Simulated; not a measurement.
Runs of the program on As. Symmetry: R-3m, No. 166, trigonal system. Conventional cell: a = 3.762 Å, b = 3.762 Å, c = 10.542 Å, α = 90.00°, β = 90.00°, γ = 120.00°. As (site symmetry 3m) is surrounded by 3 As at 2.51 Å.

| task | level | potentials or basis | spin | cell | k mesh | cutoff (eV) | smearing | basis error allowed | mesh quality | gap on the mesh (eV) | pressure (GPa) | V0 of scaled cells (Å³/atom) | B0 (GPa) | largest force (eV/Å) |
| --- | --- | --- | --- | --- | --- | --- | --- | --- | --- | --- | --- | --- | --- | --- |
| equation of state | PBEsol | all-electron LAPW, scalar-relativistic | off | as given | 9 × 9 × 9 | - | fermi-dirac 0.05 eV | 0.0005 eV/atom | not flagged | - | - | 21.61 | 77 | - |
| equation of state | PBEsol | all-electron LAPW, inner shells corrected to Dirac's equation | off | as given | 9 × 9 × 9 | - | fermi-dirac 0.1 eV | 0.001 eV/atom | not flagged | - | - | 21.61 | 77 | - |
| single point | PBE | all-electron LAPW, scalar-relativistic | off | as given | 4 × 4 × 4 | 253 | fermi-dirac 0.02 eV | 0.003 eV/atom | coarse | 0.11 | 3.8 | - | - | 0.10 |
| equation of state | LDA | all-electron LAPW, scalar-relativistic | off | as given | 9 × 9 × 9 | - | fermi-dirac 0.05 eV | 0.001 eV/atom | not flagged | - | - | 21.16 | 81 | - |
| single point | PBE | all-electron LAPW, scalar-relativistic | off | as given | 5 × 5 × 5 | 267 | fermi-dirac 0.03 eV | 0.002 eV/atom | not flagged | 0.08 | 3.4 | - | - | (a) |
| single point | PBEsol+D4 | all-electron LAPW, scalar-relativistic | collinear, program default start | cell strained at random at fixed volume | 9 × 9 × 9 | 293 | gaussian 0.05 eV | 0.001 eV/atom | not flagged | none | -1.2 | - | - | 0.33 |
| equation of state | r2SCAN | all-electron LAPW, scalar-relativistic | off | as given | 9 × 9 × 9 | - | fermi-dirac 0.05 eV | 0.001 eV/atom | not flagged | - | - | (b) | 74 | - |
| single point | rPW86-PBE+D3(BJ)+ATM | all-electron PAW datasets made for the crystal | off | as given | 9 × 9 × 9 | 270 | fermi-dirac 0.05 eV | - | not flagged | none | 5.5 | - | - | 0.47 |

Problem. Estimate the missing entries.

Solution. (a) 0.24; (b) 22.07.

Caveats: some runs use coarse meshes; the cell was scaled at fixed shape and fractional positions, which overstates the stiffness of a crystal with free parameters, most of all of layers and chains (some runs); pairwise dispersion overbinds metals, which lowers pressure and volume (some runs); an odd mesh through Γ misses points on the zone boundary, where band edges often lie (some runs).

A k mesh can miss the band edges, and the runs leave out spin-orbit coupling on As.

A gap of «none» marks a metal or a gap under the smearing width.

Not every run made on this cell is shown here.

Cost: 8 timed runs behind this (inputs of 2 atoms) needed 1.5 s to 4.2 min of wall time each (median 86 s), on one thread of various AMD EPYC, Arm Neoverse and Intel Xeon processors. Among them: PBE single point (2 runs), 1.5 to 5 s each; LDA equation of state, 79 s; r2SCAN equation of state, 93 s; PBEsol equation of state (2 runs), 1.9 to 2.9 min each; PBEsol+D4 single point, 4.2 min. Launch command of the longest: `dft run input.yaml --threads 1 --pin off --max-ram 3072MiB --backend cpu --events-out ev --progress --plain --runs-dir out`. This isn't a like-for-like benchmark. The hosts were shared, and the program was a development build.
